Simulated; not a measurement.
Input and command of a calculation (plane waves; scalar-relativistic PAW potentials unless the input names others):

```yaml
crystal:
  lattice:
    - [4.8278486183, 0.0, 0.0]
    - [-2.4139243091, 4.2377626284, 0.0]
    - [0.0, 0.0, 25.0126472344]
  atoms:
    - { symbol: Al, position: [0.75, 0.5, 0.3115571349] }
    - { symbol: Cu, position: [0.75, 0.0, 0.3320733882] }
    - { symbol: Cu, position: [0.25, 0.0, 0.3320733882] }
    - { symbol: Al, position: [0.25, 0.5, 0.3572938009] }
    - { symbol: Al, position: [0.9117076828, 0.8234153656, 0.4163737672] }
    - { symbol: Al, position: [0.5882923172, 0.1765846344, 0.4163737672] }
    - { symbol: Al, position: [0.25, 0.5, 0.4685099696] }
    - { symbol: Cu, position: [0.25, 0.0, 0.4999999975] }
    - { symbol: Cu, position: [0.75, 0.0, 0.4999999975] }
    - { symbol: Al, position: [0.75, 0.5, 0.5314900423] }
    - { symbol: Al, position: [0.4117076828, 0.8234153657, 0.5836262308] }
    - { symbol: Al, position: [0.0882923172, 0.1765846343, 0.5836262308] }
    - { symbol: Al, position: [0.75, 0.5, 0.6427062047] }
    - { symbol: Cu, position: [0.75, 0.0, 0.6679266084] }
    - { symbol: Cu, position: [0.25, 0.0, 0.6679266084] }
    - { symbol: Al, position: [0.25, 0.5, 0.6884428637] }
basis:
  ecutwfc: 420
kpoints:
  mp_grid: { grid: [8, 8, 1] }
hamiltonian:
  xc: pbesol
scf:
  occupations: { method: gaussian, width: 0.1 }
  max_iter: 3
output:
  forces: true
  eigenvalues: true
efield:
  axis: 3
  dipole_correction: true
  ramp_width: 0.04
```

```bash
dft run input.yaml --threads 2 --pin off --max-ram 5120MiB --backend cpu --events-out ev --progress --plain --runs-dir out
```

Abridged log:
```
Basis set: ecut = 420 eV, 9925 PW (Γ), exchange–correlation on 72×72×360 points (8 copies of the dense FFT grid, shifted against one another)
Bands: 88, of which v1, the nominal top of the filled ones, is band 72 counted from 1 (71 counted from 0)
Symmetry: 4 space group operations
k-points: 21 of 64
SCF iter   1: F=—  HF=-44777.870155 eV  |F-HF|=—  |Δ(HF+E_count)|=         —  Δρ=5.43e-3  dr2=2.76e-1  ethr=1.77e-3  p=0.000 e·Å  D=7.71e-9 V/Å  ΔV_dip= 0.00 eV  dr2_dipole=3.58e-13  V_vac-E_F(+/−)=4.37/4.37 eV  ⟨swp⟩=14.1  Hψ=21582  notcnv=0
efield: sawtooth ramp at fractional position 0.9800 (placed from the atoms, in the widest stretch of the axis that holds none; the zero of the levels goes with the place), width 0.0400; the density the first Hamiltonian is built on has a dipole p = 0.000 e·Å; the dipole correction subtracts the counter field D = 7.71e-9 V/Å, which shifts the + side's vacuum level by  0.00 eV against the − side's; the planar-averaged density in the ramp window peaks in size at 4.1e-5 e/Å³
SCF iter   2: F=—  HF=-44777.955756 eV  |F-HF|=—  |Δ(HF+E_count)|=   8.56e-2  Δρ=1.35e-2  dr2=5.34e-1  ethr=1.92e-4  p= 0.000 e·Å  D=-1.45e-7 V/Å  ΔV_dip=0.00 eV  dr2_dipole=2.09e-11  V_vac-E_F(+/−)=4.33/4.33 eV  ⟨swp⟩=11.9  Hψ=13869  notcnv=0  recentre
SCF iter   3: F=—  HF=-44777.839913 eV  |F-HF|=—  |Δ(HF+E_count)|=   1.16e-1  Δρ=2.96e-3  dr2=3.28e-2  ethr=1.92e-4  p= 0.000 e·Å  D=-4.41e-9 V/Å  ΔV_dip=0.00 eV  dr2_dipole=8.43e-15  V_vac-E_F(+/−)=4.31/4.31 eV  ⟨swp⟩=10.7  Hψ=13813  notcnv=0
```

Problem. What should be changed?

Solution. The fault is too few SCF iterations (scf.max_iter: not typed → 3, the first being the value of the sound run). Setting it back cures it. The log, from which this was withheld above, says: «Error: did not converge after 3 iterations: dr2 = 3.28e-2 (threshold 1.00e-7), under the density mixer `msr1`, which `scf.mixing.algorithm: auto` chose by the deck's other keys (type `scf.mixing.algorithm: msr1` to keep it); raise `scf.max_iter`, which need not help a stalled SCF, or adjust the mixing (`scf.mixing`) or, under a smearing, its width (`scf.occupations.width` …» The run stopped without converging. A reference run on usual settings, whose relaxation ended at this geometry, converged, and the end of its own relaxation has largest force 0.002 eV/Å, no gap on the mesh.

Time: 40 s on 2 threads of AMD EPYC 7R43 64-Core Processor (Zen 3) (shared host), peak memory 1.2 GiB.